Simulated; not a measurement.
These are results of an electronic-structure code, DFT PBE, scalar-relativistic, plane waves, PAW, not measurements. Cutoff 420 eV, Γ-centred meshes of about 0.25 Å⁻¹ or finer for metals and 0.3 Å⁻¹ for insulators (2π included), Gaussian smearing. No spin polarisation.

A is a structure of CdF₂ on record, a cell as deposited in COD. B is the lowest cell that a search over 43 trial structures found without seeing A, relaxed at this level.

A.

Space group Fm-3m (No. 225). a = 5.388 Å, b = 5.388 Å, c = 5.388 Å, α = 90.00°, β = 90.00°, γ = 90.00°
| atom | site | symmetry | x | y | z |
| --- | --- | --- | --- | --- | --- |
| Cd | 4a | m-3m | 0.0000 | 0.0000 | 0.0000 |
| F | 8c | -43m | 0.2500 | 0.7500 | 0.7500 |

B.

Space group Fm-3m (No. 225). a = 5.481 Å, b = 5.481 Å, c = 5.481 Å, α = 90.00°, β = 90.00°, γ = 90.00°
```csv
atom,site,symmetry,x,y,z
Cd,4a,m-3m,0.0000,0.0000,0.0000
F,8c,-43m,0.2500,0.2500,0.7500
```

Problem. Relax A in the same way. Is it the structure of B, and which is lower?

Solution. A relaxes into the same structure; its volume changes by 5.3 % to 13.72 Å³/atom. The two are level, and the search found it.

Some structure types and database cells were kept out of the candidates from the start, so a known form may be missing.

Time and hardware: 3 of the runs behind this (PBE cell relaxation; inputs of 3 atoms) took 11 to 12 s of wall time each, on one thread of Intel Xeon at 2.5 GHz (Skylake/Cascade Lake). Launch command: `dft run input.yaml --threads 1 --pin off --max-ram 2560MiB --backend cpu --events-out ev --progress --plain --runs-dir out`. The hosts were shared, so the times are rough. The program was a development build.
